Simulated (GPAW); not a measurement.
ZnNi in GPAW: convergence with plane-wave cutoff (eV)

ZnNi:

```
Zn Ni
1.0
     2.75418    0.00000    0.00000
     0.00000    2.75418    0.00000
     0.00000    0.00000    3.21400
Zn Ni
1 1
Direct
  0.50000 0.50000 0.50000
  0.00000 0.00000 0.00000
```

| Quantity | Value |
| --- | --- |
| Program | GPAW 26.7.0 |
| Task | convergence study |
| Functional | PBE |
| Potentials or basis | GPAW PAW data sets (gpaw-data 1.2.1) |
| Cutoff | 200 eV |
| Basis | pw |
| k mesh | 6 × 6 × 5 |
| Occupations | fermi-dirac, width 0.05 eV |
| Spin | collinear spin, ferromagnetic start |
| Starting moments | [0.0, 1.0] μB |

These are the settings of the first run; the series varies plane-wave cutoff (eV), with any setting tied to it.

Hardware: 1 thread of Arm Neoverse V1, on a shared host.

The values tried are 200, 250, 300, 350, 400, 500, 600, 800, 1000, loosest first. From which on does the energy stay within 1 meV/atom of the tightest run that finished?

From 600 on.

```tsv
plane-wave cutoff (eV)	energy less the tightest run, at zero smearing (meV/atom)	pressure (GPa)	SCF cycles	CPU time (s)	peak memory (GiB)
200	609.47	-30.93	13	13	0.12
250	300.41	-6.26	13	14	0.13
300	191.39	-6.69	13	16	0.13
350	96.79	-5.66	13	16	0.13
400	41.05	-3.72	13	21	0.14
500	4.54	-1.43	13	26	0.15
600	0.45	-1.01	13	26	0.16
800	0.08	-0.97	13	46	0.18
1000	0.00	-0.97	13	65	0.21
```

Against the tightest run, the pressure stays within 0.1 GPa from 600 on. The tightest run that finished is the yardstick and may itself not be fully converged.

Caveat, for the tightest run too: the k mesh is coarse (spacing up to 0.39 Å⁻¹), so the values aren't converged; the stock nickel data set gives pressures a few GPa off other programs.
